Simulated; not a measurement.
B₆As: competing structures

Computed with an electronic-structure code, DFT PBE, scalar-relativistic, plane waves, PAW. All cells share a 420 eV cutoff and Γ-centred k meshes spaced at most about 0.3 Å⁻¹ (about 0.25 or finer for metals, 2π included). No spin polarisation.

Energies over the elements count from the elements' standard structures at the same level, with no fitted energy shifts.

Temperature and zero-point effects are left out. Larger cells and other orderings weren't all tried, so the list isn't exhaustive. No dispersion correction is applied, so the spacing and binding between layers, chains or molecules are poorly described (P6/mmm), and this can change margins and order among such cells. Kohn–Sham gaps at this level usually fall short of measured ones. The reference form of As is held partly by dispersion forces, which this level lacks.

Invented guesses and database cells were relaxed alike, and ends that match in structure were merged. ΔE counts from the first row. Coordination counts B atoms around As (those within 1.25 times the shortest such distance or 1.15 times the sum of covalent radii; the shortest distance is added where it is long for a bond; a slash parts the counts of unlike sites). The ends were matched against large subsets of the Crystallography Open Database and the Materials Project, so a missing match doesn't prove that a structure is unreported.

| # | reached from | type and space group | atoms | Å³/atom | coordination | ΔE (meV/atom) | gap on mesh (eV) | in databases |
| --- | --- | --- | --- | --- | --- | --- | --- | --- |
| 1 | a Materials Project cell | R-3m (No. 166) | 14 | 9.3 | As 3 | 0 | 2.65 | Materials Project |
| 2 | a cell proposed by chemical analogy | Cm (No. 8) | 14 | 9.3 | As 4/6 | 184 | 2.21 | no match |
| 3 | a cell proposed by chemical analogy | P-3m1 (No. 164) | 14 | 10.8 | As 3 | 537 | 0.00 | no match |
| 4 | anti-CaB6 type (Pm-3m) | Pm-3m (No. 221) | 7 | 10.3 | As 24 from 3.1 Å | 730 | 0.00 | no match |
| 5 | random cell | P6/mmm (No. 191) | 7 | 13.7 | As 6 | 1446 | 0.00 | no match |

The lowest: Space group R-3m (No. 166), trigonal, a = 6.154 Å, c = 11.922 Å. B on its first site has 6 B at 1.78–1.90 Å; B on its second site is surrounded by 5 B at 1.73–1.81 Å and 1 As at 2.01 Å; As is surrounded by 3 B at 2.01 Å and 1 As at 2.41 Å. Its energy over the elements is −0.174 eV/atom. Whether it is stable depends on the other phases of the system, which aren't compared here. Materials Project cells can be hypothetical, and an observed structure of this formula, if there is one, may be missing.

```xyz
14
Lattice="3.0768 1.7764 3.9739 -3.0768 1.7764 3.9739 0.0000 -3.5528 3.9739" Properties=species:S:1:pos:R:3 pbc="T T T"
B     0.0000   -1.0994    1.4120
B    -0.9521    0.5497    1.4120
B     1.6924   -0.9771    7.6150
B     0.0000    1.9542    7.6150
B    -1.6924   -0.9771    7.6150
B     1.6924    0.9771    4.3066
B    -1.6924    0.9771    4.3066
B     0.0000   -1.9542    4.3066
B     0.9521   -0.5497   10.5096
B     0.0000    1.0994   10.5096
B    -0.9521   -0.5497   10.5096
B     0.9521    0.5497    1.4120
As    0.0000    0.0000    7.1636
As    0.0000    0.0000    4.7580
```

The second: Space group Cm (No. 8), monoclinic, a = 8.824 Å, b = 6.059 Å, c = 5.323 Å, β = 114.1°. B on a site of symmetry 1 is surrounded by 6 B at 1.75–1.87 Å; B on a site of symmetry m has 5 B at 1.77–1.87 Å and 1 As at 2.14 Å; around B on a second site of symmetry m lie 5 B at 1.76–1.81 Å and 1 As at 2.04 Å; As on its first site is surrounded by 6 B at 1.99–2.14 Å; 6 more sites not described. Counting B atoms around As, the first has As 3 and the second has As 4/6. The first holds B–B bonds in all directions (shortest 1.73 Å) and As–As pairs (shortest 2.41 Å); the second holds B–B bonds in all directions (shortest 1.74 Å). Cells relaxed within their symmetry can be saddle points.

```cif
data_structure
_symmetry_space_group_name_H-M 'P 1'
_symmetry_Int_Tables_number 1
_cell_length_a 5.3517
_cell_length_b 5.3517
_cell_length_c 5.3228
_cell_angle_alpha 109.640
_cell_angle_beta 109.640
_cell_angle_gamma 68.951
_cell_volume 129.91
loop_
_atom_site_label
_atom_site_type_symbol
_atom_site_fract_x
_atom_site_fract_y
_atom_site_fract_z
_atom_site_occupancy
B1 B 0.98366 0.67458 0.00379 1
B2 B 0.67458 0.98366 0.00379 1
B3 B 0.96981 0.96981 0.31544 1
B4 B 0.82384 0.82384 0.71825 1
B5 B 0.19675 0.70615 0.81026 1
B6 B 0.70615 0.19675 0.81026 1
B7 B 0.27655 0.79613 0.17056 1
B8 B 0.79613 0.27655 0.17056 1
B9 B 0.33111 0.99417 0.96113 1
B10 B 0.99417 0.33111 0.96113 1
B11 B 0.01014 0.01014 0.67017 1
B12 B 0.43492 0.43492 0.65066 1
As1 As 0.21528 0.21528 0.32990 1
As2 As 0.58691 0.58691 0.42410 1
```

Some candidate types were left out of the draw beforehand, so a known form may be missing.
